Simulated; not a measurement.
Write the native input for the program that does the following.

* Task: band structure
* Functional: r2SCANh
* Potentials or basis: built-in PAW
* Cutoff: 500 eV (not typed: the program's choice for these potentials)
* k mesh: 4 × 4 × 4
* Occupations: fermi-dirac, width 0.05 eV
* Spin: no spin polarisation
* Path: [["G", "X", "W", "K", "G", "L", "U", "W", "L", "K"], ["U", "X"]]
* Points for each segment of the path: 4

Crystal: BaO.

```
Ba O
1.0
     0.00000    2.75000    2.75000
     2.75000    0.00000    2.75000
     2.75000    2.75000    0.00000
Ba O
1 1
Direct
  0.00000 0.00000 0.00000
  0.50000 0.50000 0.50000
```

The input as run:

input

```
crystal:
  lattice:
    - [0.0, 2.75, 2.75]
    - [2.75, 0.0, 2.75]
    - [2.75, 2.75, 0.0]
  atoms:
    - { symbol: Ba, position: [0.0, 0.0, 0.0] }
    - { symbol: O, position: [0.5, 0.5, 0.5] }
hamiltonian:
  xc: r2scanh
  pseudopotentials: { kind: paw }
kpoints:
  mp_grid: { grid: [4, 4, 4] }
  band_path:
    path:
      - [[0.0, 0.0, 0.0], [0.5, 0.0, 0.5], [0.5, 0.25, 0.75], [0.375, 0.375, 0.75], [0.0, 0.0, 0.0], [0.5, 0.5, 0.5], [0.625, 0.25, 0.625], [0.5, 0.25, 0.75], [0.5, 0.5, 0.5], [0.375, 0.375, 0.75]]
      - [[0.625, 0.25, 0.625], [0.5, 0.0, 0.5]]
    npoints: 4
scf:
  occupations: { method: fermi_dirac, width: 0.05 }
  n_extra_bands: 6
output:
  forces: true
  stress: true
  eigenvalues: true
  fatbands: false
```

It gave:

```
Pressure                : 1.5 GPa
Band gap on the k mesh  : 3.04 eV, direct
Band gap along the path : 3.04 eV, direct
```

Caveat: the k mesh is coarse (spacing up to 0.49 Å⁻¹), so the values aren't converged, least of all with exact exchange; spin-orbit coupling is left out, which moves the levels of the heavy elements; the PAW data sets come from PBE, with cores solved anew for the run's functional, which leaves a small shift of forces and pressure; the thresholds are loose for stress.

It took 20 s on 1 × NVIDIA H100 80GB HBM3 with 2 threads of AMD EPYC 7R13 Processor (Zen 3), with other jobs on the host, peak memory 1.6 GiB.
